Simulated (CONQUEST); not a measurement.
# TaC (Fm-3m) in CONQUEST: reference runs

Reference runs on TaC: the cell as given.

Program: CONQUEST 1.3. These are calculated values, not measurements. Logs are shortened: lines on timing, memory, paths and dates and some standing lists are left out, and cuts for length are marked.

### Step 1. The structure

It takes space group Fm-3m (No. 225, cubic). Conventional cell: a = 4.446 Å, b = 4.446 Å, c = 4.446 Å, α = 90.00°, β = 90.00°, γ = 90.00°. Ta (site symmetry m-3m) is surrounded by 6 C at 2.22 Å. C (site symmetry m-3m) is surrounded by 6 Ta at 2.22 Å.

### Step 2. Single point, PBEsol

Input file Conquest_input:

```
IO.Title TaC
IO.Coordinates coords.dat
IO.FractionalAtomicCoords T
IO.Iprint 2
IO.Iprint_init 1
General.NumberOfSpecies 2
General.PseudopotentialType hamann
AtomMove.TypeOfRun static
AtomMove.FullStress T
Grid.GridCutoff 120
DM.SolutionMethod diagon
Diag.MPMesh T
Diag.GammaCentred T
Diag.MPMeshX 8
Diag.MPMeshY 8
Diag.MPMeshZ 6
Diag.kT 0.00183747
minE.SCTolerance 1e-6
SC.MaxIters 100
IO.AtomChargeOutput T
IO.DumpChargeDensity T
IO.DumpESPot T
%block ChemicalSpeciesLabel
1 180.950 Ta
2 12.010 C
%endblock
```

Input file coords.dat:

```
    5.9409148471     0.0000000000     0.0000000000
    0.0000000000     5.9409148471     0.0000000000
    0.0000000000     0.0000000000     8.4017223501
4
  0.0000000000   0.0000000000   0.0000000000 1 T T T
  0.5000000000   0.5000000000   0.5000000000 1 T T T
  0.0000000000   0.0000000000   0.5000000000 2 T T T
  0.5000000000   0.5000000000   0.0000000000 2 T T T
```

Potentials or basis: PseudoDojo NC PBEsol, DZP, grid cutoff 120 Ha.

On the command line:

```console
> OMP_NUM_THREADS=1 Conquest
```

Standard output:

```text
Simulation cell dimensions:     5.9409 a0 x     5.9409 a0 x     8.4017 a0

      Atomic coordinates (a0)
         Atom         X         Y         Z  Species
            1    0.0000    0.0000    0.0000        1
            2    2.9705    2.9705    4.2009        1
            3    0.0000    0.0000    4.2009        2
            4    2.9705    2.9705    0.0000        2

         Monkhorst-Pack mesh:   8 x   8 x   6 gamma-centred
        This calculation includes non-local pseudopotentials,
         with a maximum core radius of      7.69991177

    Job title: TaC
    Job to be run: static calculation

[... 5 lines left out ...]
      Using Fermi-Dirac smearing

    Integration grid size:     32 x   32 x   48

    Integration grid spacing:  0.186 a0 x 0.186 a0 x 0.175 a0

    Number of species:  2
    --------------------------------------------------------
    |   #  mass (au)  Charge (e)  SF Rad (a0)  NSF  Label  |
    --------------------------------------------------------
    |   1    180.950      13.000        7.983   19  Ta     |
    |   2     12.010       4.000        6.498   13  C      |
    --------------------------------------------------------
          SCF tolerance:                 0.00000100
          SCF iterations:               100

    LibXC version:  6. 2. 2
    Using the GGA functional Perdew, Burke & Ernzerhof SOL
    Using the GGA functional Perdew, Burke & Ernzerhof SOL

           radial cut-off to be used is taken to be max PAO cut-off radius for this species:    7.699912

           greatest ang. mom. for making density from PAOs:  2

           radial cut-off to be used is taken to be max PAO cut-off radius for this species:    6.247137

           greatest ang. mom. for making density from PAOs:  2
    Minimum blocs/proc is      768. Maximum blocs/proc is      768
    set_atom_dens: In set_atomic_density, electrons :      34.000000000000
 matrix_size & matrix_size_padH =           64          64

    Screened ion int: energy:     -96.930848004062 Ha

    new_SC_potl: Starting.  Tolerance:  0.10000E-05

    PulayMixSC: Starting Pulay mixing, A_up =  0.500 A_dn =  0.500
    PulayMixSC: Spin non-polarised calculation.
          Harris-Foulkes Energy            :      -142.377651815993460 Ha
          GroundState Energy (E-(1/2)TS)   :      -142.377942962225461 Ha
          Free Energy (E-TS)               :      -142.378234108457434 Ha
          DFT Total Energy                 :      -141.935386955167928 Ha
          Total number of electrons        :        33.999999999999197
    PulayMixSC: Pulay iteration     1 residual:              0.80617E-02
          Harris-Foulkes Energy            :      -142.286116383524302 Ha
          GroundState Energy (E-(1/2)TS)   :      -142.286374784871214 Ha
          Free Energy (E-TS)               :      -142.286633186218126 Ha
          DFT Total Energy                 :      -142.121318450601677 Ha
          Total number of electrons        :        34.000004722751342
    PulayMixSC: Pulay iteration     2 residual:              0.53300E-02
          Harris-Foulkes Energy            :      -142.235959589763070 Ha
          GroundState Energy (E-(1/2)TS)   :      -142.236150977221115 Ha
          Free Energy (E-TS)               :      -142.236342364679160 Ha
          DFT Total Energy                 :      -142.235517807755684 Ha
          Total number of electrons        :        34.000006902785017
    PulayMixSC: Pulay iteration     3 residual:              0.75556E-03
          Harris-Foulkes Energy            :      -142.235809190001362 Ha
          GroundState Energy (E-(1/2)TS)   :      -142.236006647698247 Ha
          Free Energy (E-TS)               :      -142.236204105395132 Ha
          DFT Total Energy                 :      -142.235284874013331 Ha
          Total number of electrons        :        34.000013338050820
    PulayMixSC: Pulay iteration     4 residual:              0.31114E-03
          Harris-Foulkes Energy            :      -142.235598340358536 Ha
          GroundState Energy (E-(1/2)TS)   :      -142.235792654945783 Ha
          Free Energy (E-TS)               :      -142.235986969533002 Ha
          DFT Total Energy                 :      -142.235581644770974 Ha
          Total number of electrons        :        34.000012142527531
    PulayMixSC: Pulay iteration     5 residual:              0.61519E-04
          Harris-Foulkes Energy            :      -142.235589754246035 Ha
          GroundState Energy (E-(1/2)TS)   :      -142.235783499893643 Ha
          Free Energy (E-TS)               :      -142.235977245541250 Ha
          DFT Total Energy                 :      -142.235589567443242 Ha
          Total number of electrons        :        34.000012000466533
    PulayMixSC: Pulay iteration     6 residual:              0.62905E-05
          Harris-Foulkes Energy            :      -142.235589835060324 Ha
          GroundState Energy (E-(1/2)TS)   :      -142.235783502016773 Ha
          Free Energy (E-TS)               :      -142.235977168973250 Ha
          DFT Total Energy                 :      -142.235589829012270 Ha
          Total number of electrons        :        34.000013093662602
    PulayMixSC: Pulay iteration     7 residual:              0.15789E-05
          Harris-Foulkes Energy            :      -142.235589754307483 Ha
          GroundState Energy (E-(1/2)TS)   :      -142.235783416072451 Ha
          Free Energy (E-TS)               :      -142.235977077837447 Ha
          DFT Total Energy                 :      -142.235589754306659 Ha
          Total number of electrons        :        34.000013329971075
    PulayMixSC: Pulay iteration     8 residual:              0.36879E-07
    PulayMixSC: Reached SCF tolerance of  0.36879E-07 after      8 iterations
      | Number of electrons      =        34.000013
      |* band energy as 2Tr[K.H] =       -37.508376180936679 Ha
      |  screened ion-ion energy =       -96.930848004061545 Ha
      |  Ha correction           =         0.767848322430996 Ha
      |  XC correction           =        -8.564214148581929 Ha
      | GS Energy as E-(1/2)TS   =      -142.235783416072451 Ha
      | Free Energy as E-TS      =      -142.235977077837447 Ha
      |* Harris-Foulkes energy   =      -142.235589754307483 Ha
      |* DFT total energy        =      -142.235589754306659 Ha
      |  estimated accuracy      =        -0.000000000000824 Ha

    force: Forces on atoms (Ha/a0)
    force:  Atom   X              Y              Z
    force:     1  -0.0000000000   0.0000000000  -0.0000000000
    force:     2   0.0000000000   0.0000000000  -0.0000000000
    force:     3  -0.0000000000  -0.0000000000   0.0000000000
    force:     4   0.0000000000  -0.0000000000  -0.0000000000

    force: Maximum force :        0.00000000(Ha/a0) on atom         1 in z direction
    force: Force Residual:        0.00000000 Ha/a0
    force: Total stress:          0.80995293     0.00000000     0.00000000 GPa
                             0.00000000     0.80995293     0.00000000
                             0.00000000     0.00000000    -4.26656108
    force: Average pressure:      0.88221841 GPa

    force: Finished force
    get_E_and_F: Change in energy during last step of electronic optimisation:  0.80753E-07

    BIBLIOGRAPHY: Please consider citing the following references in the conquest.bib file

    CONQUEST:         Bowler2002pt, Miyazaki2004, Nakata2020
    Basis:            Bowler2019
    DM:               Bowler:2006xr
    Pseudopotentials: Hamann2013, Bowler2019
    XC references from LibXC:
```

Wall time 2.5 min (1 thread of Intel Xeon Platinum 8488C (Sapphire Rapids), shared host); peak memory 0.78 GiB.

The run converged, but a check on its numbers failed (symmetry, net force, bounds or a known fault of this set-up), so they aren't taken as properties of the crystal.

Caveat: the box holds several primitive cells, so bands are folded and the points are those of the box's own zone; the basis of atomic orbitals isn't converged, which shifts pressures, moduli and gaps; the run breaks the cell's symmetry a little.
